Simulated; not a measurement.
Debugging a calculation of TiAl$_{3}$

The input below was meant for crystalline TiAl$_{3}$, with PBEsol, plane waves and PAW.

```yaml
crystal:
  lattice:
    - [2.839677, 0.0, 0.0]
    - [0.0, 4.681264, 0.0]
    - [0.0, 0.0, 4.900742]
  atoms:
    - { symbol: Ti, position: [0.0, 0.5, 0.165916] }
    - { symbol: Al, position: [0.5, 0.5, 0.667271] }
    - { symbol: Al, position: [0.5, 0.0, 0.330912] }
    - { symbol: Al, position: [0.0, 0.0, 0.8359] }
basis:
  ecutwfc: 420
kpoints:
  mp_grid: { grid: [14, 10, 10] }
hamiltonian:
  xc: pbesol
scf:
  occupations: { method: gaussian, width: 0.1 }
  max_iter: 1
output:
  forces: true
  stress: true
  eigenvalues: true
```

Command:

```bash
dft run input.yaml --threads 1 --pin off --max-ram 2560MiB --backend cpu --events-out ev --progress --plain --runs-dir out
```

The program printed (HF is the Harris–Foulkes energy, dr2 the density residual in eV):

```text
Pseudopotential: Ti, paw, valence charge 12, recommended cutoff 420 eV (normal)
Pseudopotential: Al, paw, valence charge 3, recommended cutoff 420 eV (normal)
Crystal: 4 atoms, lattice volume = 65.147 Å³
Basis set: ecut = 420 eV, 1279 PW (Γ), exchange–correlation on 40×64×72 points (8 copies of the dense FFT grid, shifted against one another)
Bands: 15, of which v1, the nominal top of the filled ones, is band 11 counted from 1 (10 counted from 0)
Symmetry: 4 space group operations
Space group: Pmm2 (ITA 25), of the structure as read, at distance tolerance 4.0e-5 Å
k-points: 288 of 1400 (time reversal used)
PAW frozen core: Ti, regenerated for the run's functional, and the local potential with it (the file was generated under x = pbe(κ = 0.804, μ = 0.2195), c = pbe(β = 0.0667))
PAW frozen core: Al, regenerated for the run's functional, and the local potential with it (the file was generated under x = pbe(κ = 0.804, μ = 0.2195), c = pbe(β = 0.0667))
Initial density: superposition of atomic densities, corrected by the library's trained network
SCF iter   1: HF=-4048.514864 eV  Δρ=4.15e-3  dr2=1.47e-2
Error: did not converge after 1 iterations: dr2 = 1.47e-2 (threshold 1.00e-7), under the density mixer `msr1`, which `scf.mixing.algorithm: auto` chose by the deck's other keys (type `scf.mixing.algorithm: msr1` to keep it); raise `scf.max_iter`, which need not help a stalled SCF …
```

Task: Why did this happen?

Result: The fault is too few SCF iterations allowed. The limit came before the density residual met its threshold. The cure is a higher or no limit.

The change to the input:

```diff
 scf:
-  max_iter: 1
```

The mended run converges, with a pressure of -2.44 GPa, a largest force of 0.048 eV/Å, no gap.

The mended run took 26 s on 1 thread of Intel(R) Xeon(R) Platinum 8488C (Sapphire Rapids) (shared host), peak memory 0.6 GiB.

This form isn't the usual stable structure of the compound.